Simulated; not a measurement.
# CsHgCl3 on a mismatched substrate

Level of theory: DFT PBEsol, scalar-relativistic, plane waves, PAW. Run with 420 eV cutoff, 8×8×8 k-mesh, Gaussian smearing of 0.10 eV, no spin polarisation.

Reference structure (relaxed):

```
Cs Hg Cl
1.0
     5.26939    0.00000    0.00000
     0.00000    5.26939    0.00000
     0.00000    0.00000    5.26939
Cs Hg Cl
1 1 3
Direct
  0.00000 0.00000 0.00000
  0.50000 0.50000 0.50000
  0.00000 0.50000 0.50000
  0.50000 0.00000 0.50000
  0.50000 0.50000 0.00000
```

The a-b plane is strained alike in both directions, as on a substrate, while c and the atoms relax within the symmetry that the strain leaves. Stress is positive in compression; energies are free energies at the smearing used, per atom. In a metal the modulus and the response of c depend on the k mesh and the smearing, and in simple metals such as Al they can be off by tens of per cent.

Spin–orbit coupling is left out, which can shift energies with elements as heavy as these.

```tsv
strain (%)	c (Å)	σ in plane (GPa)	ΔE (meV/atom)
-4.5	5.4943	3.60	26.13
-3.0	5.4147	2.13	10.66
-1.5	5.3404	0.94	2.45
+0.0	5.2694	-0.02	0.00
+1.5	5.2035	-0.82	2.32
+3.0	5.1484	-1.52	8.80
+4.5	5.0997	-2.10	18.85
```

Question: Get the biaxial modulus twice, from the stresses and from the energies of the innermost pair.

Answer: From stress: M = −Δσ/Δε = (0.94 − (-0.82)) / 0.030 = 58 GPa. Two in-plane directions each store σε/2, so the energy density is Mε²: M = (mean ΔE)/(V ε²) = 2.38 meV / (29.262 Å³ × 0.015²) × 0.16022 GPa Å³/meV = 58 GPa. The two agree.

Question: How well does Mε², with M from the stresses, predict the outermost points?

Answer: 21.6 meV predicted against 26.1 computed at -4.5 %; 21.6 meV predicted against 18.8 computed at +4.5 %. Compression costs more than stretching, the usual sign of bonds that stiffen as they shorten.

Question: How does c respond, and up to what thickness can a film with 1 % or 2 % misfit stay coherent on a thick substrate?

Answer: c answers with ε_c = −0.87 ε. In an isotropic solid that ratio is 2ν/(1 − ν), so ν = r/(2 + r) = 0.30. A film of thickness h stores Mε²h per area, 5.8 mJ/m² per nm at 1 %. The Matthews–Blakeslee balance for pure edge misfit dislocations, h = b/(8πf(1 + ν)) × (ln(h/b) + 1), with b taken as the in-plane vector a = 5.27 Å, solved by iteration, gives 5.3 nm at f = 1 % and 1.8 nm at 2 %. This is an isotropic estimate in which the moduli cancel; the real Burgers vector, glide system, anisotropy and slow kinetics can shift it by a factor of a few, mostly upward.

Symmetry holds off the tilts and polar distortions that many cubic perovskites undergo. Closed-shell ions balance this formula, so the missing gap can be the error of a semilocal functional.

Wall-clock times with 5 atoms in the input, where recorded: PBEsol single point, 11 s; PBEsol cell relaxation (6 runs), 72 to 92 s each. They ran on one thread of Arm Neoverse V1. Launch command: `dft run input.yaml --threads 1 --pin off --max-ram 2560MiB --backend cpu --events-out ev --progress --plain --runs-dir out`. This isn't a like-for-like benchmark. The hosts were shared, and the program was a development build.
